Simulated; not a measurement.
# Si₂W: a jump of B

Method: DFT PBE, scalar-relativistic, plane waves, PAW. Run with 420 eV cutoff, 4×4×3 k-mesh, shifted by half a step, Gaussian smearing of 0.10 eV, no spin polarisation.

Host crystal, relaxed:

```cif
data_structure
_symmetry_space_group_name_H-M 'P 1'
_symmetry_Int_Tables_number 1
_cell_length_a 4.5481
_cell_length_b 4.5481
_cell_length_c 4.5481
_cell_angle_alpha 138.415
_cell_angle_beta 138.415
_cell_angle_gamma 60.268
_cell_volume 41.01
loop_
_atom_site_label
_atom_site_type_symbol
_atom_site_fract_x
_atom_site_fract_y
_atom_site_fract_z
_atom_site_occupancy
Si1 Si 0.33457 0.33457 0.00000 1
Si2 Si 0.66543 0.66543 0.00000 1
W1 W 0.00000 0.00000 0.00000 1
```

In a supercell of 24 host sites, interstitial B hops to an equivalent place, moving 2.28 Å between the relaxed ends. Climbing-image nudged elastic band at fixed cell with images 0 (start) to 4 (end), the path measured over all atoms, converged to 0.05 eV/Å; the order of the saddle wasn't checked, and the small cell leaves errors of about a tenth of an eV. At the top the atom squeezes straight between two others, where symmetry can hold a band on a ridge, so a bent path, such as one by way of a neighbouring hole, may have a much lower barrier.

Supercell rows in host cell vectors: -2 0 -2; 0 -2 -2; -1 -1 0. B was set at (0.100, 0.600, 0.500) of the host cell.

At the relaxed start B has 4 Si at 1.97 Å, 4 W at 2.54 Å.

Spin-orbit coupling is left out, which matters for the bands and energies of heavy elements.

Problem. How high is the barrier, and where does the atom pass?

Solution. 2.36 eV at image 2, where B has 2 Si at 1.78 Å, 2 W at 2.25 Å, 4 Si at 2.63 Å.

Cost: 1 run of about 17 core-minutes, on Intel Xeon Platinum 8488C (Sapphire Rapids) (shared hosts).